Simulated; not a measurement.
# TiSe2 (P-3m1): further runs

The runs below take TiSe2 through single point, equation of state, with r2SCAN.

The COD entry that gives the cell may itself be a prediction, so a difference from it is no test against experiment.

All numbers are computed with an electronic-structure code; they aren't measurements. Logs are shortened: lines on timing, memory, paths and dates and some standing lists are left out, and cuts for length are marked.

## 1. Starting point

The structure is trigonal, space group P-3m1 (No. 164). The conventional cell has a = 3.536 Å, b = 3.536 Å, c = 6.004 Å, α = 90.00°, β = 90.00°, γ = 120.00°. Se (site symmetry 3m) is surrounded by 3 Ti at 2.55 Å. Ti (site symmetry -3m) has 6 Se at 2.55 Å as nearest neighbours.

## 2. Single point, r2SCAN, 20.37 Å³/atom (volume scaled by 0.94)

input.yaml

```yaml
crystal:
  lattice:
    - [3.4638164804, 0.0, 0.0]
    - [-1.7319082402, 2.9997530661, 0.0]
    - [0.0, 0.0, 5.8814349967]
  atoms:
    - { symbol: Se, position: [0.6666666667, 0.3333333333, 0.7448] }
    - { symbol: Se, position: [0.3333333333, 0.6666666667, 0.2552] }
    - { symbol: Ti, position: [0.0, 0.0, 0.0] }
hamiltonian:
  xc: r2scan
  pseudopotentials: { kind: paw }
kpoints:
  mp_grid: { grid: [9, 9, 5] }
scf:
  occupations: { method: fermi_dirac, width: 0.05 }
output:
  forces: true
  stress: true
  eigenvalues: true
  write_density: true
  write_potential: true
  elf: true
  volumetric_format: npy
```

Potentials or basis: built-in PAW.

Command:

```bash
dft run input.yaml --threads 2 --pin off --max-ram 5632MiB --backend cpu --events-out ev --progress --plain --runs-dir out
```

Standard output:

```text
Warning: RAYON_NUM_THREADS=2 ignored (pool sized by the plan → 2); use --threads N
Engine: dft, x86_64-unknown-linux-gnu
Pseudopotentials: kind: paw
Pseudopotential: Se, paw, valence charge 16, recommended cutoff 500 eV (meta_gga), Se.paw
Pseudopotential: Ti, paw, valence charge 12, recommended cutoff 500 eV (meta_gga), Ti.paw
Functional definition: r2SCAN
  parameter k0 = 0.174
  parameter k1 = 0.065
  parameter a1 = 4.9479
  exchange = r2scan_x(k0 = k0, k1 = k1, a1 = a1)
  correlation = r2scan_c
Crystal: 3 atoms, lattice volume = 61.112 Å³
Basis set: ecut = 500 eV, 1557 PW (Γ), exchange–correlation on 108×108×180 points (64 copies of the dense FFT grid, shifted against one another)
Bands: 27, of which v1, the nominal top of the filled ones, is band 22 counted from 1 (21 counted from 0)
Symmetry: 12 space group operations
Space group: P-3m1 (ITA 164), of the structure as read, at distance tolerance 3.9e-5 Å
k-points: 50 of 405
Non-local potential: Se, projectors of the file, l = 0: 2, l = 1: 2, l = 2: 3, l = 3: 1
Non-local potential: Ti, projectors of the file, l = 0: 3, l = 1: 2, l = 2: 3, l = 3: 1
PAW form: soft (Blöchl's): semilocal exchange-correlation on the pseudo side does not see the compensation charge
PAW frozen core: Se, regenerated for the run's functional (the file was generated under x = pbe(κ = 0.804, μ = 0.2195149727645171), c = pbe(β = 0.06672455060314922))
PAW frozen core: Ti, regenerated for the run's functional (the file was generated under x = pbe(κ = 0.804, μ = 0.2195149727645171), c = pbe(β = 0.06672455060314922))
PAW one-centre angular grid: Se, 590 points (default); XC on 160 Gauss nodes
PAW one-centre angular grid: Ti, 590 points (default); XC on 160 Gauss nodes
Initial density: superposition of atomic densities (neutral atoms: chi_scale 0, normalization atom), corrected by the library's trained network
Initial wavefunctions: pseudopotential atomic-orbital guess
Functional: x = r2scan, c = r2scan; τ floored in thin density (d = 2e-4 eV/Å³)
SCF iter   1: F=—  HF=-13464.456542 eV  |F-HF|=—  |Δ(HF+E_count)|=         —  Δρ=2.58e-2  dr2=8.18e-1  dr2_τ=3.56e-2  ethr=1.77e-3  ⟨swp⟩=5.3  Hψ=4962  notcnv=0
preconditioner: auto → LDOS  [metal: Δε(μ)=0.102 eV  Ē_g=8.255 eV  σ=0.050 eV  W_gap=0.47  n_scr=22 (ndim 8)  ℏωp=19.0 eV  f_vac=0.025  D(μ)=0.46/eV (n_scr^D=2)  β→1.0]
SCF iter   2: F=—  HF=-13465.048747 eV  |F-HF|=—  |Δ(HF+E_count)|=   5.92e-1  Δρ=7.11e-2  dr2=6.35e0  dr2_τ=2.06e-1  ethr=1.77e-3  ⟨swp⟩=3.0  Hψ=2719  notcnv=0  defer=3  recentre
SCF iter   3: F=—  HF=-13464.427077 eV  |F-HF|=—  |Δ(HF+E_count)|=   6.22e-1  Δρ=7.74e-3  dr2=7.20e-2  dr2_τ=6.01e-4  ethr=1.77e-3  ⟨swp⟩=2.6  Hψ=2236  notcnv=0  defer=3
SCF iter   4: F=—  HF=-13464.419668 eV  |F-HF|=—  |Δ(HF+E_count)|=   7.41e-3  Δρ=1.19e-3  dr2=1.43e-3  dr2_τ=3.76e-5  ethr=1.64e-4  ⟨swp⟩=2.1  Hψ=1926  notcnv=0
SCF iter   5: F=—  HF=-13464.419508 eV  |F-HF|=—  |Δ(HF+E_count)|=   1.60e-4  Δρ=5.01e-4  dr2=3.87e-4  dr2_τ=5.79e-6  ethr=3.26e-6  ⟨swp⟩=2.0  Hψ=1479  notcnv=0
SCF iter   6: F=—  HF=-13464.419464 eV  |F-HF|=—  |Δ(HF+E_count)|=   4.37e-5  Δρ=1.70e-4  dr2=2.74e-5  dr2_τ=7.55e-7  ethr=8.80e-7  ⟨swp⟩=1.3  Hψ=1381  notcnv=0
SCF iter   7: F=—  HF=-13464.419464 eV  |F-HF|=—  |Δ(HF+E_count)|=   2.97e-7  Δρ=1.95e-5  dr2=2.38e-7  dr2_τ=1.36e-8  ethr=6.22e-8  ⟨swp⟩=2.0  Hψ=1605  notcnv=0
SCF iter   8: F=—  HF=-13464.419464 eV  |F-HF|=—  |Δ(HF+E_count)|=   7.18e-8  Δρ=1.92e-5  dr2=4.07e-7  dr2_τ=9.97e-9  ethr=2.27e-10  ⟨swp⟩=9.1  Hψ=8727  notcnv=0
SCF iter   9: F=-13464.419464 eV  HF=-13464.419464 eV  |F-HF|=6.62e-10  |Δ(HF+E_count)|=   3.71e-8  Δρ=1.00e-6  dr2=1.09e-9  dr2_τ=5.95e-11  ethr=2.27e-10  ⟨swp⟩=6.4  Hψ=7692  notcnv=0
SCF 1 converged in 9 iterations: F = -13464.419464 eV  dr2 = 1.09e-9
SCF converged after 9 iterations
Free energy (F): -13464.419464 eV
Harris-Foulkes:  -13464.419464 eV  (|F-HF|=6.62e-10)
Internal energy: -13464.413626 eV  (E = F + TS)
E sigma→0 (E₀):  -13464.416545 eV
Entropy (-TS):   -0.005838 eV (-1.946 meV/atom)
Fermi energy:    10.563950 eV
--- Per-component energies (eV) ---
  E_band       = -923.749654
  E_kinetic    = 514.324460
  E_local      = -5625.955536  (includes V_loc(G=0)·N_el)
  E_nonlocal   = -1185.475722
  E_hartree    = 2732.884083
  E_xc         = -292.591580
  E_vxc        = -348.210467  (∫ρ·V_xc dr)
  E_paw        = -4905.253250  (= ΣΔE_a)
  E_vpaw       = 236.394171  (= ΣTr[D̂ρ^β])
  E_aug_tail   = -0.000319  (compensation charges beyond the density's cutoff)
  E_vtau       = 19.404181  (kinetic-family band-sum trace: ∫τ·v_τ [+ j·A + Jᵃ·Aᵃ] dr)
  E_ewald      = -4698.562766
  E_core_change = -3.782998  (= ΣΔE_core)
  E_smearing   = -0.005838  (= −TS)
  E_closure    = 0.000000  (closes the sum)
  Σ components = -13464.419464   (vs F -13464.419464, Δ=0.00e0)
--- Forces (eV/Å), atoms counted from 1 ---
  atom   1  Se     0.00000000    -0.00000000    -0.52505917
  atom   2  Se    -0.00000000     0.00000000     0.52505917
  atom   3  Ti    -0.00000000     0.00000000     0.00000000
  max |Σ_I F_I| component: 1.11e-16 eV/Å
--- Stress (GPa, compression-positive) ---
        7.141766      -0.000000      -0.000000
       -0.000000       7.141766      -0.000000
       -0.000000      -0.000000       7.102222
  P = ⅓ Tr σ = 7.1286 GPa (71.286 kbar)
--- Band table (eV; the first three rows and the last of 50) ---
  k-point 0: bands = ["-49.4864", "-37.7092", "-37.7092", "-37.7089", "-37.7089", "-37.6984", "-37.6984", "-37.6974", "-37.6974", "-37.6925", "-37.6918", "-24.6784", "-24.6473", "-24.6473", "-4.4599", "-2.7562", "4.5576", "7.8079", "7.8079", "10.6482", "10.9775", "10.9775", "11.0559", "11.0559", "11.3214", "14.1784", "14.1784"]
  k-point 1: bands = ["-49.4864", "-37.7094", "-37.7094", "-37.7086", "-37.7086", "-37.6983", "-37.6983", "-37.6975", "-37.6975", "-37.6924", "-37.6918", "-24.6784", "-24.6473", "-24.6473", "-4.3513", "-2.9488", "4.9862", "7.8282", "7.8282", "9.5685", "10.8856", "10.8856", "11.0534", "11.0534", "11.7886", "14.3101", "14.3101"]
  k-point 2: bands = ["-49.4864", "-37.7097", "-37.7097", "-37.7084", "-37.7084", "-37.6982", "-37.6982", "-37.6976", "-37.6976", "-37.6922", "-37.6920", "-24.6785", "-24.6473", "-24.6473", "-4.0850", "-3.3419", "6.0379", "7.8622", "7.8622", "8.0238", "10.7511", "10.7511", "11.0427", "11.0427", "12.0278", "14.5213", "14.5213"]
  k-point 49: bands = ["-49.4752", "-37.7088", "-37.7078", "-37.7078", "-37.7064", "-37.6983", "-37.6983", "-37.6979", "-37.6975", "-37.6905", "-37.6905", "-24.7303", "-24.7303", "-24.6451", "-2.3890", "-2.3890", "5.7334", "5.7334", "6.1880", "7.0935", "8.0672", "8.0672", "11.8611", "12.0270", "12.0270", "14.1543", "14.1543"]
```

v_z.tsv:

```text
# z_ang	v_es[eV]	v_tot[eV]
# format = dft-planar-average/11
# xc	r2scan
# density_cutoff_ev	2000
# datasets	Se=:simpson_from_first_knot:soft:shift=0	Ti=:simpson_from_first_knot:soft:shift=0
# lattice	3.463816480	0.000000000	0.000000000
# lattice	-1.731908240	2.999753066	0.000000000
# lattice	0.000000000	0.000000000	5.881434997
# sites	3
# site	34	1.731908240	0.999917689	4.380492786
# site	34	0.000000000	1.999835377	1.500942211
# site	22	0.000000000	0.000000000	0.000000000
0.000000	1.186034e0	-1.073771e1
0.130699	1.380246e0	-1.057448e1
0.261397	1.919870e0	-1.018503e1
0.392096	2.712334e0	-9.532538e0
0.522794	3.514855e0	-8.630821e0
0.653493	4.050505e0	-7.909335e0
[... 37 lines left out ...]
5.620038	1.919870e0	-1.018503e1
5.750736	1.380246e0	-1.057448e1
```

Wall time 6.5 s (2 threads of Intel Xeon Platinum 8488C (Sapphire Rapids), shared host); peak memory 0.61 GiB.

Results:

```
Free energy            : -13464.4195 eV
Pressure               : 7.1 GPa
Largest force          : 0.525 eV/Å
Band gap on the k mesh : none (metal or under the smearing width)
```

Caveat: the PAW data sets come from PBE, with cores solved anew for the run's functional, which leaves a small shift of forces and pressure.

## 3. Single point, r2SCAN, 20.80 Å³/atom (volume scaled by 0.96)

Changes to input.yaml since step 2:

```diff
@@ -2,5 +2,5 @@
   lattice:
-    - [3.4638164804, 0.0, 0.0]
-    - [-1.7319082402, 2.9997530661, 0.0]
-    - [0.0, 0.0, 5.8814349967]
+    - [3.4882103579, 0.0, 0.0]
+    - [-1.744105179, 3.0208787837, 0.0]
+    - [0.0, 0.0, 5.9228549177]
   atoms:
```

Potentials or basis: built-in PAW.

Command:

```bash
dft run input.yaml --threads 2 --pin off --max-ram 5632MiB --backend cpu --events-out ev --progress --plain --runs-dir out
```

Run time: 7 s. Hardware: 2 threads of Intel Xeon Platinum 8488C (Sapphire Rapids), shared host; peak memory 0.61 GiB.

It converged, with:

```yaml
Free_energy: -13464.4679 eV
Pressure: 4.8 GPa
Largest_force: 0.281 eV/Å
Band_gap_on_the_k_mesh: none (metal or under the smearing width)
```

Caveat: the PAW data sets come from PBE, with cores solved anew for the run's functional, which leaves a small shift of forces and pressure.

## 4. Single point, r2SCAN, 21.24 Å³/atom (volume scaled by 0.98)

Changes to input.yaml since step 3:

```diff
@@ -2,5 +2,5 @@
   lattice:
-    - [3.4882103579, 0.0, 0.0]
-    - [-1.744105179, 3.0208787837, 0.0]
-    - [0.0, 0.0, 5.9228549177]
+    - [3.5122677413, 0.0, 0.0]
+    - [-1.7561338707, 3.0417130889, 0.0]
+    - [0.0, 0.0, 5.9637034838]
   atoms:
@@ -20,5 +20 @@
   eigenvalues: true
-  write_density: true
-  write_potential: true
-  elf: true
-  volumetric_format: npy
```

Command:

```bash
dft run input.yaml --threads 2 --pin off --max-ram 5632MiB --backend cpu --events-out ev --progress --plain --runs-dir out
```

Run time: 6.4 s. Hardware: 2 threads of Intel Xeon Platinum 8488C (Sapphire Rapids), shared host; peak memory 0.61 GiB.

Results (log left out):

| Item | Value |
| --- | --- |
| Free energy | -13464.4986 eV |
| Pressure | 2.8 GPa |
| Largest force | 0.054 eV/Å |
| Band gap on the k mesh | none (metal or under the smearing width) |

Caveat: the PAW data sets come from PBE, with cores solved anew for the run's functional, which leaves a small shift of forces and pressure.

## 5. Single point, r2SCAN, 21.67 Å³/atom

Changes to input.yaml since step 4:

```diff
@@ -2,5 +2,5 @@
   lattice:
-    - [3.5122677413, 0.0, 0.0]
-    - [-1.7561338707, 3.0417130889, 0.0]
-    - [0.0, 0.0, 5.9637034838]
+    - [3.536, 0.0, 0.0]
+    - [-1.768, 3.0622658278, 0.0]
+    - [0.0, 0.0, 6.004]
   atoms:
```

Command:

```bash
dft run input.yaml --threads 2 --pin off --max-ram 5632MiB --backend cpu --events-out ev --progress --plain --runs-dir out
```

Run time: 6.4 s. Hardware: 2 threads of Intel Xeon Platinum 8488C (Sapphire Rapids), shared host; peak memory 0.61 GiB.

The run converged. Its results:

| Quantity | Value |
| --- | --- |
| Free energy | -13464.5132 eV |
| Pressure | 0.9 GPa |
| Largest force | 0.157 eV/Å |
| Band gap on the k mesh | none (metal or under the smearing width) |

Caveat: the PAW data sets come from PBE, with cores solved anew for the run's functional, which leaves a small shift of forces and pressure.

## 6. Single point, r2SCAN, 22.10 Å³/atom (volume scaled by 1.02)

Changes to input.yaml since step 5:

```diff
@@ -2,5 +2,5 @@
   lattice:
-    - [3.536, 0.0, 0.0]
-    - [-1.768, 3.0622658278, 0.0]
-    - [0.0, 0.0, 6.004]
+    - [3.559417901, 0.0, 0.0]
+    - [-1.7797089505, 3.082546325, 0.0]
+    - [0.0, 0.0, 6.0437627482]
   atoms:
```

Potentials or basis: built-in PAW.

Command:

```bash
dft run input.yaml --threads 2 --pin off --max-ram 5632MiB --backend cpu --events-out ev --progress --plain --runs-dir out
```

Run time: 5.4 s. Hardware: 2 threads of Intel Xeon Platinum 8488C (Sapphire Rapids), shared host; peak memory 0.6 GiB.

The run converged. Its results:

| Property | Result |
| --- | --- |
| Free energy | -13464.5134 eV |
| Pressure | -0.8 GPa |
| Largest force | 0.354 eV/Å |
| Band gap on the k mesh | none (metal or under the smearing width) |

Caveat: the PAW data sets come from PBE, with cores solved anew for the run's functional, which leaves a small shift of forces and pressure.

## 7. Single point, r2SCAN, 22.54 Å³/atom (volume scaled by 1.04)

Changes to input.yaml since step 6:

```diff
@@ -2,5 +2,5 @@
   lattice:
-    - [3.559417901, 0.0, 0.0]
-    - [-1.7797089505, 3.082546325, 0.0]
-    - [0.0, 0.0, 6.0437627482]
+    - [3.5825316519, 0.0, 0.0]
+    - [-1.791265826, 3.1025634204, 0.0]
+    - [0.0, 0.0, 6.0830090605]
   atoms:
@@ -20 +20,5 @@
   eigenvalues: true
+  write_density: true
+  write_potential: true
+  elf: true
+  volumetric_format: npy
```

Command:

```bash
dft run input.yaml --threads 2 --pin off --max-ram 5632MiB --backend cpu --events-out ev --progress --plain --runs-dir out
```

It took 5.2 s on 2 threads of Intel Xeon Platinum 8488C (Sapphire Rapids), shared host; peak memory 0.62 GiB.

Results (log left out):

```yaml
Free_energy: -13464.5003 eV
Pressure: -2.4 GPa
Largest_force: 0.537 eV/Å
Band_gap_on_the_k_mesh: none (metal or under the smearing width)
```

Caveat: the PAW data sets come from PBE, with cores solved anew for the run's functional, which leaves a small shift of forces and pressure.

## 8. Single point, r2SCAN, 22.97 Å³/atom (volume scaled by 1.06)

Changes to input.yaml since step 7:

```diff
@@ -2,5 +2,5 @@
   lattice:
-    - [3.5825316519, 0.0, 0.0]
-    - [-1.791265826, 3.1025634204, 0.0]
-    - [0.0, 0.0, 6.0830090605]
+    - [3.6053509401, 0.0, 0.0]
+    - [-1.80267547, 3.1223255037, 0.0]
+    - [0.0, 0.0, 6.1217553858]
   atoms:
@@ -20,5 +20 @@
   eigenvalues: true
-  write_density: true
-  write_potential: true
-  elf: true
-  volumetric_format: npy
```

Command:

```bash
dft run input.yaml --threads 2 --pin off --max-ram 5632MiB --backend cpu --events-out ev --progress --plain --runs-dir out
```

It took 4.3 s on 2 threads of Intel Xeon Platinum 8488C (Sapphire Rapids), shared host; peak memory 0.59 GiB.

Results (log left out):

| Property | Result |
| --- | --- |
| Free energy | -13464.4754 eV |
| Pressure | -3.8 GPa |
| Largest force | 0.707 eV/Å |
| Band gap on the k mesh | none (metal or under the smearing width) |

Caveat: the PAW data sets come from PBE, with cores solved anew for the run's functional, which leaves a small shift of forces and pressure.

## 9. Equation of state, r2SCAN

Potentials or basis: built-in PAW.

This step only gathers the single runs of the series.

What came out:

```yaml
Equilibrium_volume: 21.89 Å³/atom
Bulk_modulus_at_fixed_shape_and_positions: 86 GPa
Pressure_derivative_of_the_bulk_modulus: 4.0
```

Energy against volume, from the lowest point:
```tsv
volume (Å³/atom)	energy (meV/atom)
20.371	31.30
20.804	15.16
21.237	4.93
21.671	0.05
22.104	0.00
22.538	4.34
22.971	12.64
```

Caveat: the cell was scaled at fixed shape and fractional positions, which overstates the stiffness of a crystal with free parameters, most of all of layers and chains; the PAW data sets were made with another functional, which shifts forces and pressure a little.
